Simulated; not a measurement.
## FeSe$_{2}$: constraining the magnetisation

We look at FeSe$_{2}$: the coordinates of a database entry, unrelaxed (space group Pnnm), with 6 atoms per cell. Forces or pressure are large there, so the entry is far from the computed equilibrium and may be faulty or of a sample under other conditions, or the chosen U doesn't suit it. Source: COD entry 9012551; it may be a high-temperature, high-pressure or metastable form.

```
Fe Se
1.0
     4.80020    0.00000    0.00000
     0.00000    5.78230    0.00000
     0.00000    0.00000    3.58340
Fe Se
2 4
Direct
  0.00000 0.00000 0.00000
  0.50000 0.50000 0.50000
  0.21270 0.37010 0.00000
  0.78730 0.62990 0.00000
  0.71270 0.12990 0.50000
  0.28730 0.87010 0.50000
```

Site labels below count the atoms in this order, from 1.

Method: DFT, PBE+U, PAW, plane waves, scalar-relativistic.

| Item | Value |
| --- | --- |
| Hubbard term (Dudarev form) | U − J = 5.3 eV on Fe d, on Löwdin-orthonormalised all-electron atomic orbitals |
| Plane-wave cutoff | 420 eV |
| k-point mesh | 4×4×6 (Γ-centred) |
| Occupations | Fermi–Dirac smearing, 0.03 eV |
| Valence electrons | 96 |

Moments by site are taken inside atomic spheres; the rest lies between them.

A static U favours moments and orbital order; the result depends on U and need not be the measured state.

For a metal this mesh leaves errors of several meV/atom.

Each run fixes N↑ − N↓ and starts with that moment spread in parallel over the Fe atoms; no search for lower states follows. F is the free energy per cell, and F(lowest) that of the lowest run, the runs with a free moment included. A row is the solution that its start led to, not a proven minimum at that M. The run at M = 0 starts without moments and gives the spin-unpolarised solution; a state with cancelling moments wasn't tried, and may lie lower.

The run at M = 6.00 μB took 49 s on 2 threads of x86-64 server CPU, on a shared host, peak memory 0.73 GiB.

```
fixed M (μB/cell)  F − F(lowest) (meV/cell)  moments of Fe1 Fe2 Se3 Se4 Se5 Se6 (μB)  absolute moment (μB)
             0.00                       299            0.00 0.00 0.00 0.00 0.00 0.00                  0.00
             2.00                       854        1.82 1.82 -0.27 -0.27 -0.27 -0.27                  5.59
             4.00                         0        2.26 2.26 -0.12 -0.12 -0.12 -0.12                  5.53
             6.00                         ?                                        ?                     ?
             8.00                      2053            3.34 3.34 0.13 0.13 0.13 0.13                  8.01
            10.00                      3402            3.57 3.57 0.34 0.34 0.34 0.34                 10.00
```

At M = 2.00 μB the absolute moment far exceeds M, as opposite spins partly cancel within or between atoms, so the M = 0 row needn't join the others. The run at M = 8.00 μB reads as a possible saddle point, so a lower state may exist there.

**Question.** Fill in the row for M = 6.00 μB.

**Answer.** 495 meV; moments Fe1 2.96, Fe2 2.96, Se3 -0.05, Se4 -0.05, Se5 -0.05, Se6 -0.05 μB; absolute moment 6.60 μB.

With the constraint released: “parallel moments scaled by 0.1, free total moment [Fe1 0.40, Fe2 0.40 μB]” ends at 0.00 μB, 299 meV; “parallel moments, free total moment [Fe1 4.00, Fe2 4.00 μB]” ends at 6.20 μB, 491 meV. Even the best free run lies above a fixed-moment row, so it stopped in a local solution. No free run was started from opposed moments.
